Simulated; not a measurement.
**H₅NF₂, one structure, two calculations**

Cell: a structure deposited in the COD, ions relaxed with PBE at fixed cell.

```
CELL_PARAMETERS angstrom
8.40800 0.00000 0.00000
0.00000 3.67000 0.00000
0.00000 0.00000 8.16300
ATOMIC_POSITIONS crystal
H 0.50000 0.00000 0.00000
H 0.00000 0.00000 0.50000
H 0.00000 0.00000 0.00000
H 0.50000 0.00000 0.50000
H 0.79489 0.71619 0.84309
H 0.70511 0.71619 0.65691
H 0.79489 0.28381 0.15691
H 0.70511 0.28381 0.34309
H 0.20511 0.28381 0.15691
H 0.29489 0.28381 0.34309
H 0.20511 0.71619 0.84309
H 0.29489 0.71619 0.65691
H 0.65963 0.38910 0.79697
H 0.84037 0.38910 0.70303
H 0.65963 0.61090 0.20303
H 0.84037 0.61090 0.29697
H 0.34037 0.61090 0.20303
H 0.15963 0.61090 0.29697
H 0.34037 0.38910 0.79697
H 0.15963 0.38910 0.70303
N 0.75000 0.55211 0.75000
N 0.75000 0.44789 0.25000
N 0.25000 0.44789 0.25000
N 0.25000 0.55211 0.75000
F 0.86371 0.00000 0.00000
F 0.63629 0.00000 0.50000
F 0.13629 0.00000 0.00000
F 0.36371 0.00000 0.50000
F 0.00000 0.12564 0.62890
F 0.50000 0.12564 0.87110
F 0.00000 0.87436 0.37110
F 0.50000 0.87436 0.12890
```

Sites (sets of like atoms) are named by element and the number of their first atom in this list.

First run. Level of theory: DFT, PBE, plane waves and PAW, scalar-relativistic, 420 eV cutoff, Γ-centred 3×6×3 k-points, Fermi–Dirac smearing 0.02 eV.

| site | atom | V_zz (10²¹ V/m²) | η |
| --- | --- | --- | --- |
| H1 | 1 | 0.84 | 0.05 |
| H3 | 3 | 0.87 | 0.12 |
| H5 | 5 | 2.62 | 0.00 |
| H13 | 13 | 2.62 | 0.01 |
| N | 21 | 0.056 | 0.52 |
| F25 | 25 | 9.49 | 0.53 |
| F29 | 29 | 10.41 | 0.26 |

Second run. The same atoms and settings, except that the functional is r2SCAN and the cutoff is 500 eV.

**Question.** Given the first result, estimate the second.

**Answer.** 

```csv
site,atom,V_zz,η,change of V_zz
H1,1,0.68,0.06,-0.16
H3,3,0.70,0.15,-0.17
H5,5,2.54,0.00,-0.08
H13,13,2.55,0.01,-0.07
N,21,0.061,0.51,0.00
F25,25,9.77,0.46,+0.28
F29,29,10.57,0.22,+0.16
```

The largest change of V_zz is on F25, from 9.49 to 9.77. In per cent, |V_zz| changes by -20 to -3 on H, +1 to +3 on F (all sites that start above 0.5).

The lattice is static: at room temperature ammonium may turn and average the couplings of its hydrogen. The entry's hydrogen positions were far off; the other atoms hardly move on relaxation.
For the second run: The largest force is 0.3 eV/Å, so the atoms aren't at the calculated equilibrium and relaxing them would move these values.

Timing: of two timed runs behind this (inputs of 32 atoms), the shorter took 58 s of wall time and the longer 99 s, on one thread of Arm Neoverse V2. Launch command: `dft run input.yaml --threads 1 --pin off --max-ram 2560MiB --backend cpu --events-out ev --progress --plain --runs-dir out`. The hosts were shared, so the times are rough. The program was a development build.
